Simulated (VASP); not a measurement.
# SrGaSiH (P3m1) in VASP: notebook

The runs below take SrGaSiH through electric field gradients, with PBE.

Program: VASP 6.6.1. These are calculated values, not measurements. Logs are shortened: lines on timing, memory, paths and dates and some standing lists are left out, and cuts for length are marked.

## 1. Starting point

It takes space group P3m1 (No. 156, trigonal). The conventional cell has a = 4.188 Å, b = 4.188 Å, c = 5.003 Å, α = 90.00°, β = 90.00°, γ = 120.00°. Around Sr (site symmetry 3m) lie 3 H at 2.47 Å. Ga (site symmetry 3m) has 1 H at 1.77 Å as nearest neighbours. Si (site symmetry 3m) is surrounded by 3 Ga at 2.47 Å. H (site symmetry 3m) is surrounded by 1 Ga at 1.77 Å.

## 2. Electric field gradients, PBE

Contents of INCAR:

```
PREC = Accurate
ENCUT = 520
EDIFF = 1E-8
ISMEAR = -1
SIGMA = 0.03
LREAL = F
LASPH = T
NELM = 100
ALGO = Normal
ISIF = 2
LWAVE = F
LCHARG = F
GGA = PE
LEFG = T
NBANDS = 22
```

Contents of KPOINTS:

```
regular mesh
0
Gamma
  7 7 6
```

Contents of POSCAR:

```
SrGaSiH
1.0
    4.1880995698      0.0000000000      0.0000000000
   -2.0940497849      3.6270006210      0.0000000000
    0.0000000000      0.0000000000      5.0025000000
Sr Ga Si H
1 1 1 1
Direct
    0.0000000000      0.0000000000      0.0000000000
    0.6666666667      0.3333333333      0.5494000000
    0.3333333333      0.6666666667      0.4444000000
    0.6666666667      0.3333333333      0.9031000000
```

Potentials or basis: VASP PAW PBE potentials, release 64 (Sr_sv, Ga_d, Si, H).

Run with:

```bash
> cat potpaw_PBE.64/Sr_sv/POTCAR potpaw_PBE.64/Ga_d/POTCAR potpaw_PBE.64/Si/POTCAR potpaw_PBE.64/H/POTCAR > POTCAR
> mpirun -np 1 vasp_std > vasp.out
```

OUTCAR:

```text
PREC = Accurate
   ENCUT = 520
   EDIFF = 1E-8
   ISMEAR = -1
   LREAL = F
   LASPH = T
   NELM = 100
   ISIF = 2
   GGA = PE

 ion  position               nearest neighbor table
   1  0.000  0.000  0.000-   4 2.47   4 2.47   4 2.47   3 3.28   3 3.28   3 3.28   2 3.31   2 3.31
                             2 3.31   2 3.66   2 3.66   2 3.66   3 3.68   3 3.68   3 3.68
   2  0.667  0.333  0.549-   4 1.77   3 2.47   3 2.47   3 2.47   1 3.31   1 3.31   1 3.31   1 3.66
                             1 3.66   1 3.66
   3  0.333  0.667  0.444-   2 2.47   2 2.47   2 2.47   1 3.28   1 3.28   1 3.28   1 3.68   1 3.68
                             1 3.68
   4  0.667  0.333  0.903-   2 1.77   1 2.47   1 2.47   1 2.47

  LATTYP: Found a hexagonal cell.
 ALAT       =     4.1880995698
 C/A-ratio  =     1.1944558425

  Lattice vectors:

 A1 = (   4.1880995698,   0.0000000000,   0.0000000000)
 A2 = (  -2.0940497849,   3.6270006210,   0.0000000000)
 A3 = (   0.0000000000,   0.0000000000,   5.0025000000)

Analysis of symmetry for initial positions (statically):
=====================================================================
 Subroutine PRICEL returns:
 Original cell was already a primitive cell.

 Routine SETGRP: Setting up the symmetry group for a
 hexagonal supercell.

 Subroutine GETGRP returns: Found  6 space group operations
 (whereof  6 operations were pure point group operations)
 out of a pool of 24 trial point group operations.

The static configuration has the point symmetry C_3v.

Analysis of symmetry for dynamics (positions and initial velocities):
=====================================================================
 Subroutine PRICEL returns:
 Original cell was already a primitive cell.

 Routine SETGRP: Setting up the symmetry group for a
 hexagonal supercell.

 Subroutine GETGRP returns: Found  6 space group operations
 (whereof  6 operations were pure point group operations)
 out of a pool of 24 trial point group operations.

The dynamic configuration has the point symmetry C_3v.

 Subroutine INISYM returns: Found  6 space group operations
 (whereof  6 operations are pure point group operations),
 and found     1 'primitive' translations

----------------------------------------------------------------------------------------

                                     Primitive cell

  volume of cell :      75.9892

  direct lattice vectors                    reciprocal lattice vectors
     4.188099570  0.000000000  0.000000000     0.238771783  0.137854953  0.000000000
    -2.094049785  3.627000621  0.000000000     0.000000000  0.275709906  0.000000000
     0.000000000  0.000000000  5.002500000     0.000000000  0.000000000  0.199900050

  length of vectors
     4.188099570  4.188099570  5.002500000     0.275709906  0.275709906  0.199900050

  position of ions in fractional coordinates (direct lattice)
     0.000000000  0.000000000  0.000000000
     0.666666667  0.333333333  0.549400000
     0.333333333  0.666666667  0.444400000
     0.666666667  0.333333333  0.903100000

  ion indices of the primitive-cell ions
   primitive index   ion index
                 1           1
                 2           2
                 3           3
                 4           4

----------------------------------------------------------------------------------------

 KPOINTS: regular mesh

Automatic generation of k-mesh.
 Grid dimensions read from file:
 generate k-points for:    7    7    6

 Generating k-lattice:

  Cartesian coordinates                     Fractional coordinates (reciprocal lattice)
     0.034110255  0.019693565  0.000000000     0.142857143 -0.000000000  0.000000000
     0.000000000  0.039387129  0.000000000     0.000000000  0.142857143  0.000000000
     0.000000000  0.000000000  0.033316675     0.000000000  0.000000000  0.166666667

  Length of vectors
     0.039387129  0.039387129  0.033316675

  Shift w.r.t. Gamma in fractional coordinates (k-lattice)
     0.000000000  0.000000000  0.000000000

 Subroutine IBZKPT returns following result:
 ===========================================

 Found     40 irreducible k-points:

 Following reciprocal coordinates:
            Coordinates               Weight
  0.000000  0.000000  0.000000      1.000000
  0.142857 -0.000000  0.000000      6.000000
  0.285714 -0.000000  0.000000      6.000000
  0.428571 -0.000000  0.000000      6.000000
  0.142857  0.142857  0.000000      6.000000
  0.285714  0.142857  0.000000     12.000000
[... 16 lines left out ...]
  0.000000  0.142857  0.333333      6.000000
  0.285714 -0.000000  0.333333      6.000000
 [... further k-points ...]
   k-points           NKPTS =     40   k-points in BZ     NKDIM =     40   number of bands    NBANDS=     22
   number of dos      NEDOS =    301   number of ions     NIONS =      4
   total plane-waves  NPLWV =  40960
   dimension x,y,z NGX =    32 NGY =   32 NGZ =   40
   dimension x,y,z NGXF=    64 NGYF=   64 NGZF=   80
   ions per type =               1   1   1   1
   NGX,Y,Z   is equivalent  to a cutoff of  12.70, 12.70, 13.29 a.u.
   NGXF,Y,Z  is equivalent  to a cutoff of  25.40, 25.40, 26.59 a.u.
 SYSTEM =  unknown system
   PREC   = accura    normal or accurate (medium, high low for compatibility)
   ISTART =      0    job   : 0-new  1-cont  2-samecut
   ICHARG =      2    charge: 1-file 2-atom 10-const
   ISPIN  =      1    spin polarized calculation?
   LNONCOLLINEAR =      F non collinear calculations
   LSORBIT =      F    spin-orbit coupling
   LASPH  =      T    aspherical Exc in radial PAW
   ENCUT  =  520.0 eV  38.22 Ry    6.18 a.u.   7.79  7.79  9.30*2*pi/ulx,y,z
   NELM   =    100;   NELMIN=  2; NELMDL= -5     # of ELM steps
   EDIFF  = 0.1E-07   stopping-criterion for ELM
   LREAL  =      F    real-space projection
   EDIFFG = 0.1E-06   stopping-criterion for IOM
   NSW    =      0    number of steps for IOM
   IBRION =     -1    ionic relax: 0-MD 1-quasi-New 2-CG
   NFREE  =      0    steps in history (QN), initial steepest desc. (CG)
   ISIF   =      2    stress and relaxation
   ISYM   =      2    0-nonsym 1-usesym 2-fastsym
   POTIM  = 0.5000    time-step for ionic-motion
   TEBEG  =    0.0;   TEEND  =   0.0 temperature during run
   PSTRESS=    0.0 pullay stress
   NELECT =      28.0000    total number of electrons
   NUPDOWN=      -1.0000    fix difference up-down
   EMIN   =  10.00;   EMAX   =-10.00  energy-range for DOS
   EFERMI =   0.00;   METHOD = LEGACY
   ISMEAR =    -1;   SIGMA  =   0.03  broadening in eV -4-tet -1-fermi 0-gaus
   EFERMI_NEDOS =   21; number of points for ismear=-14 and -15
   IALGO  =     38    algorithm
   IMIX   =      4    mixing-type and parameters
     AMIX     =   0.40;   BMIX     =  1.00
     AMIX_MAG =   1.60;   BMIX_MAG =  1.00
  volume/ion in A,a.u.               =      19.00       128.20
  Fermi-wavevector in a.u.,A,eV,Ry     =   1.173664  2.217902 18.741835  1.377486
  Thomas-Fermi vector in A             =   2.310073
   LORBIT       =      0    0 simple, 1 ext, 2 COOP (PROOUT), +10 PAW based schemes
   GGA     = PE    functional components
   LHFCALC =     F    Hartree Fock is set to
   AEXX    =    0.0000 exact exchange contribution
   IVDW    =     0    specifies the selected vdW correction
   LEPSILON=     F    determine dielectric tensor
   LRPA    =     F    only Hartree local field effects (RPA)
 non-spin polarized calculation
  energy-cutoff  :      520.00
  volume of cell :       75.99
 maximum number of plane-waves:      2065
 NGX is ok and might be reduce to    32
   NGX = 15   NGY = 15   NGZ = 19

 number of electron      27.9999996 magnetization

 Free energy of the ion-electron system (eV)
  ---------------------------------------------------
  ext. energy  EPLUGINS =         0.00000000
  ---------------------------------------------------
  free energy    TOTEN  =       -15.00036897 eV

  energy without entropy =      -15.00036717  energy(sigma->0) =      -15.00036807

 E-fermi :   4.4251     XC(G=0):  -9.6095

 val. band max:        4.1933819891   @ k =   0.0000   0.0000   0.5000
 cond. band min:       4.7232325859   @ k =   0.4286  -0.0000   0.1667
 fundamental gap:      0.5298505968
 Fermi energy:         4.4250827729

 k-point     1 :       0.0000    0.0000    0.0000
  band No.  band energies     occupation
      1     -31.1047      2.00000
      2     -13.2285      2.00000
      3     -13.0380      2.00000
      4     -13.0380      2.00000
      5     -10.6897      2.00000
      6     -10.6230      2.00000
[... 14 lines left out ...]
     21       8.7290      0.00000
     22       8.7290      0.00000

 k-point     2 :       0.1429   -0.0000    0.0000
  band No.  band energies     occupation
      1     -31.1020      2.00000
      2     -13.2213      2.00000
      3     -13.0900      2.00000
      4     -13.0476      2.00000
      5     -10.6857      2.00000
      6     -10.6245      2.00000
[... 14 lines left out ...]
     21       9.2256      0.00000
     22       9.3824      0.00000

 k-point     3 :       0.2857   -0.0000    0.0000
  band No.  band energies     occupation
      1     -31.0957      2.00000
      2     -13.2102      2.00000
      3     -13.1979      2.00000
      4     -13.0693      2.00000
      5     -10.6773      2.00000
      6     -10.6278      2.00000
[... 14 lines left out ...]
     21      10.4395      0.00000
     22      10.9094      0.00000
[... 476 lines left out ...]
 k-point    23 :       0.0000    0.1429    0.3333
  band No.  band energies     occupation
      1     -31.1014      2.00000
      2     -13.2623      2.00000
      3     -13.0859      2.00000
      4     -13.0463      2.00000
      5     -10.6814      2.00000
      6     -10.6267      2.00000
[... 14 lines left out ...]
     21       9.8374      0.00000
     22      10.5805      0.00000

 k-point    24 :       0.2857   -0.0000    0.3333
  band No.  band energies     occupation
      1     -31.0952      2.00000
      2     -13.2386      2.00000
      3     -13.1932      2.00000
      4     -13.0682      2.00000
      5     -10.6737      2.00000
      6     -10.6286      2.00000
[... 14 lines left out ...]
     21      10.4424      0.00000
     22      11.5068      0.00000

 [... further k-points ...]

------------------------ aborting loop because EDIFF is reached ----------------------------------------

  FORCE on cell =-STRESS in cart. coord.  units (eV):
  Direction    XX          YY          ZZ          XY          YZ          ZX
  --------------------------------------------------------------------------------------
  -------------------------------------------------------------------------------------
  Total        0.0899057      0.0899057     -0.0262656      0.0000000      0.0000000      0.0000000
  in kB        1.8955970      1.8955970     -0.5537910      0.0000000      0.0000000      0.0000000
  external PRESSURE =       1.0791343 kB  Pullay stress =       0.0000000 kB

 VOLUME and BASIS-vectors are now :
 -----------------------------------------------------------------------------
  energy-cutoff  :      520.00
  volume of cell :       75.99
      direct lattice vectors                 reciprocal lattice vectors
     4.188099570  0.000000000  0.000000000     0.238771783  0.137854953  0.000000000
    -2.094049785  3.627000621  0.000000000     0.000000000  0.275709906  0.000000000
     0.000000000  0.000000000  5.002500000     0.000000000  0.000000000  0.199900050

 POSITION                                       TOTAL-FORCE (eV/Angst)
 -----------------------------------------------------------------------------------
      0.00000      0.00000      0.00000        -0.000000      0.000000     -0.010033
      2.09405      1.20900      2.74837         0.000000     -0.000000     -0.012916
     -0.00000      2.41800      2.22311        -0.000000      0.000000      0.013988
      2.09405      1.20900      4.51776        -0.000000      0.000000      0.008961
 -----------------------------------------------------------------------------------
    total drift:                               -0.000003      0.000002     -0.000167

  FREE ENERGIE OF THE ION-ELECTRON SYSTEM (eV)
  ---------------------------------------------------
  free  energy   TOTEN  =       -15.0003689715 eV

  energy  without entropy=      -15.0003671679  energy(sigma->0) =      -15.00036807

 Electric field gradients (V/A^2)
---------------------------------------------------------------------
 ion       V_xx      V_yy      V_zz      V_xy      V_xz      V_yz
---------------------------------------------------------------------
   1     -17.136   -17.136    34.271    -0.000    -0.000     0.000
   2     -28.545   -28.543    57.088     0.002    -0.000     0.000
   3      13.192    13.192   -26.384     0.000    -0.000     0.000
   4      -1.433    -1.433     2.866     0.001     0.000    -0.000
---------------------------------------------------------------------

 Electric field gradients after diagonalization (V/A^2)
 (convention: |V_zz| > |V_xx| > |V_yy|)
----------------------------------------------------------------------
 ion       V_xx      V_yy      V_zz     asymmetry (V_yy - V_xx)/ V_zz
----------------------------------------------------------------------
   1     -17.136   -17.135    34.271       0.000
   2     -28.546   -28.542    57.088       0.000
   3      13.192    13.192   -26.384       0.000
   4      -1.433    -1.432     2.866       0.000
----------------------------------------------------------------------

           NMR quadrupolar parameters

 Cq : quadrupolar parameter    Cq=e*Q*V_zz/h
 eta: asymmetry parameters     (V_yy - V_xx)/ V_zz
 Q  : nuclear electric quadrupole moment in mb (millibarn)
----------------------------------------------------------------------
 ion       Cq(MHz)       eta       Q (mb)
----------------------------------------------------------------------
   1       0.083       0.000       1.000
   2       0.138       0.000       1.000
   3      -0.064       0.000       1.000
   4       0.007       0.000       1.000
----------------------------------------------------------------------
```

It took 68 s on 1 thread of Intel Xeon Platinum 8259CL at 2.50GHz (Skylake/Cascade Lake), shared host; peak memory 0.24 GiB.

Results:

| Property | Result |
| --- | --- |
| Free energy | -15.0004 eV |
| Pressure | 0.1 GPa |
| Largest force | 0.014 eV/Å |
| Band gap on the k mesh | 0.53 eV, indirect (least direct gap 1.12 eV) |

Forces in eV/Å, atoms in the order of the input:
```
Sr   0.000  0.000 -0.010
Ga   0.000  0.000 -0.013
Si   0.000  0.000  0.014
H    0.000  0.000  0.009
```

Electric field gradients, principal values (V/Å²):
| atom | Vxx | Vyy | Vzz |
| --- | --- | --- | --- |
| 1 Sr | -17.135 | -17.136 | 34.271 |
| 2 Ga | -28.542 | -28.546 | 57.088 |
| 3 Si | 13.192 | 13.192 | -26.384 |
| 4 H | -1.432 | -1.433 | 2.866 |

Caveat: an odd mesh through Γ misses points on the zone boundary, where band edges often lie. PBE gaps usually lie below the measured ones, often by a third to a half.

[end of part 1 of 2]
